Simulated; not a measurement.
Here is a calculation.

Contents of input.yaml:

```yaml
crystal:
  lattice:
    - [0.0, 2.8331200468, 2.8331200468]
    - [2.8331200468, 0.0, 2.8331200468]
    - [2.8331200468, 2.8331200468, 0.0]
  atoms:
    - { symbol: S, position: [0.25, 0.25, 0.25] }
    - { symbol: Mg, position: [0.0, 0.0, 0.0] }
kpoints:
  mp_grid: { grid: [8, 8, 8] }
  band_path:
    path:
      - [0.0, 0.0, 0.0]
      - [0.5, 0.0, 0.5]
      - [0.5, 0.25, 0.75]
      - [0.375, 0.375, 0.75]
      - [0.0, 0.0, 0.0]
      - [0.5, 0.5, 0.5]
      - [0.625, 0.25, 0.625]
      - [0.5, 0.25, 0.75]
    npoints: 10
scf:
  occupations: { method: fermi_dirac, width: 0.05 }
hamiltonian:
  xc: r2scan
  pseudopotentials: { kind: all_electron, lapw: { basis_error: 0.001 } }
output:
  forces: true
  stress: true
  eigenvalues: true
```

Potentials or basis: all-electron LAPW, scalar-relativistic.

Run with:

```sh
$ dft run input.yaml --threads 1 --pin off --max-ram 3072MiB --backend cpu --events-out ev --progress --plain --runs-dir out
```

(1) Predict the band gap along the path.

(2) What does it give for the band gap on the k mesh?

(3) Predict the pressure.

## Answers

(1) 4.13 eV, direct.

(2) 4.13 eV, direct.

(3) -0.1 GPa.

Timing: the r2SCAN band structure behind this (2 atoms in its input) took 24 s of wall time on one thread of Intel Xeon at 2.5 GHz (Skylake/Cascade Lake), with a peak memory of 0.3 GiB. The host was shared, and the program was a development build.
